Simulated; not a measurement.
# AlGaN₂ (P3m1), two-dimensional strain map

All numbers below come from DFT LDA, scalar-relativistic, plane waves, PAW. Settings: plane waves to 420 eV, k-mesh 12×12×6 (Γ-centred), Gaussian smearing 0.05 eV. No spin polarisation. Energies are free energies at this smearing, counted from the undisturbed cell; pressure is positive in compression.

Zero of the scan (relaxed at this level; it needn't be the usual structure):

```yaml
crystal:
  lattice:
    - [3.11940, 0.00000, 0.00000]
    - [-1.55970, 2.70148, 0.00000]
    - [0.00000, 0.00000, 5.05209]
  atoms:
    - { symbol: Al, position: [0.00000, 0.00000, 0.99952] }
    - { symbol: Ga, position: [0.66667, 0.33333, 0.49720] }
    - { symbol: N, position: [0.66667, 0.33333, 0.11284] }
    - { symbol: N, position: [0.00000, 0.00000, 0.62684] }
```

The cell is strained by p along both x and y and by q along z, fractional coordinates fixed. Points are written (p, q).

p was sampled at -0.050, -0.025, 0.000, 0.025, 0.050 and q at -0.050, -0.025, 0.000, 0.025, 0.050.

**Question.** Where on the computed points is the energy highest, and how high?

**Answer.** At (-0.050, -0.050): 181.7 meV/atom.

**Question.** Away from (0, 0), which computed point is lowest?

**Answer.** (0.000, 0.025): 9.2 meV/atom.

The map, in meV/atom:

```
 p \ q  -0.050  -0.025  0.000  0.025  0.050
-0.050   181.7   132.1  108.3  105.5  120.0
-0.025    83.9    41.9   25.1   28.7   49.0
 0.000    45.8    10.7    0.0    9.2   34.5
 0.025    55.8    26.9   21.8   35.8   65.6
 0.050   103.9    80.8   80.7   99.3  132.9
```

Timing: 25 of the runs behind this (LDA single point; inputs of 4 atoms) took 5.7 to 12 s of wall time each (median 8.8 s), on 2 threads of Intel Xeon at 2.5 GHz (Skylake/Cascade Lake). Launch command: `dft run input.yaml --threads 2 --pin off --max-ram 5120MiB --backend cpu --events-out ev --progress --plain --runs-dir out`. The hosts were shared, so the times are rough. The program was a development build.
